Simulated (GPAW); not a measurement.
Crystal: Ti3In.

```
CELL_PARAMETERS angstrom
4.15623 0.00000 0.00000
0.00000 4.15623 0.00000
0.00000 0.00000 4.15623
ATOMIC_POSITIONS crystal
In 0.00000 0.00000 0.00000
Ti 0.50000 0.50000 0.00000
Ti 0.50000 0.00000 0.50000
Ti 0.00000 0.50000 0.50000
```

The cell comes from a database or a generator and needn't be the stable form of this composition.

* Program: GPAW 26.7.0
* Task: relaxation of cell and atoms
* Functional: PBEsol
* Potentials or basis: PAW data sets generated in the run's folder for this functional
* Cutoff: 600 eV
* Basis: pw
* k mesh: 6 × 6 × 6
* Occupations: fermi-dirac, width 0.05 eV
* Spin: no spin polarisation

At the start: pressure -4.1 GPa; volume 17.95 Å³/atom.

Problem. Where does the relaxation end?

Solution. Over 3 steps the energy falls by 5.8 meV/atom and the volume is 17.28 Å³/atom (-3.7 %); space group Pm-3m (No. 221, to 0.05 Å).

Step by step:
| step | energy change (eV) | largest force (eV/Å) | pressure (GPa) | volume (Å³) |
| --- | --- | --- | --- | --- |
| 1 | 0.0000 | 0.0000 | -4.08 | 71.80 |
| 2 | -0.0069 | 0.0000 | -3.57 | 71.45 |
| 3 | -0.0231 | 0.0000 | 0.14 | 69.11 |

Final structure:
```cif
data_structure
_symmetry_space_group_name_H-M 'P 1'
_symmetry_Int_Tables_number 1
_cell_length_a 4.1038
_cell_length_b 4.1038
_cell_length_c 4.1038
_cell_angle_alpha 90.000
_cell_angle_beta 90.000
_cell_angle_gamma 90.000
_cell_volume 69.11
loop_
_atom_site_label
_atom_site_type_symbol
_atom_site_fract_x
_atom_site_fract_y
_atom_site_fract_z
_atom_site_occupancy
In1 In 0.00000 0.00000 0.00000 1
Ti1 Ti 0.50000 0.50000 0.00000 1
Ti2 Ti 0.50000 0.00000 0.50000 1
Ti3 Ti 0.00000 0.50000 0.50000 1
```

Caveat: the real-space grid changes only in steps as the cell moves.

Time and hardware: the PBEsol cell relaxation behind this (4 atoms in its input) took 81 s of wall time on one thread of Intel Xeon Platinum 8488C (Sapphire Rapids). The host was shared with other jobs.
